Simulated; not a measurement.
ScGa3:

```xyz
4
Lattice="4.0950 0.0000 0.0000 0.0000 4.0950 0.0000 0.0000 0.0000 4.0950" Properties=species:S:1:pos:R:3 pbc="T T T"
Ga    2.0475    2.0475    0.0000
Ga    2.0475    0.0000    2.0475
Ga    0.0000    2.0475    2.0475
Sc    0.0000    0.0000    0.0000
```

Base run:

| Property | Result |
| --- | --- |
| Program | unnamed code |
| Functional | r2SCAN |
| Potentials or basis | all-electron LAPW, scalar-relativistic |
| Cutoff | 197 eV |
| Density cutoff | 789 eV |
| Basis error allowed | 0.002 eV/atom |
| k mesh | 7 × 7 × 7 |
| Occupations | fermi-dirac, width 0.05 eV |
| Spin | no spin polarisation |

Its results: pressure -1.3 GPa.

Question: The run is repeated on the same cell with these changes: functional from r2SCAN to PBEsol. What comes out?

Answer: Pressure -2.6 GPa.

Not every run made on this cell is shown here.

Wall-clock times with 4 atoms in the input: PBEsol band structure, 16 s; r2SCAN band structure, 19 s. They ran on 2 threads of AMD EPYC (Zen 3). This isn't a like-for-like benchmark. The hosts were shared, and the program was a development build.
